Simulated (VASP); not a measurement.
Here is a VASP 6.6.1 calculation.

File INCAR:

```
SYSTEM = YGa2
  PREC = Accurate
  ENCUT = 520
  EDIFF = 1E-7
  ISMEAR = -1
  SIGMA = 0.05
  LREAL = .False.
  LASPH = .True.
  NELM = 100
  ALGO = Normal
  ISIF = 2
  LWAVE = .False.
  LCHARG = .False.
  GGA = PE
  NBANDS = 26
```

File KPOINTS:

```
Automatic mesh
0
Gamma
  7 7 7
  0 0 0
```

File POSCAR:

```
YGa2
1.0
    4.2170000000      0.0000000000      0.0000000000
   -2.1085000000      3.6520291278      0.0000000000
    0.0000000000      0.0000000000      4.1110000000
Y Ga
1 2
Direct
    0.0000000000      0.0000000000      0.0000000000
    0.6666666667      0.3333333333      0.5000000000
    0.3333333333      0.6666666667      0.5000000000
```

Potentials or basis: VASP PAW PBE potentials, release 64 (Y_sv, Ga_d).

Run with:

```bash
$ cat potpaw_PBE.64/Y_sv/POTCAR potpaw_PBE.64/Ga_d/POTCAR > POTCAR
$ mpirun -np 1 vasp_std > vasp.out
```

Problem. Estimate the band gap on the k mesh.

Solution. None (metal or under the smearing width).

Problem. Estimate the pressure.

Solution. 0.1 GPa.

Stress tensor (GPa, compression positive):
```
0.20 0.00 0.00
0.00 0.20 0.00
0.00 0.00 0.03
```

Cost: the PBE single point behind this (3 atoms in its input) needed 46 s on one MPI rank of Intel Xeon Platinum 8559C (Emerald Rapids). The host was shared, so the time is rough.
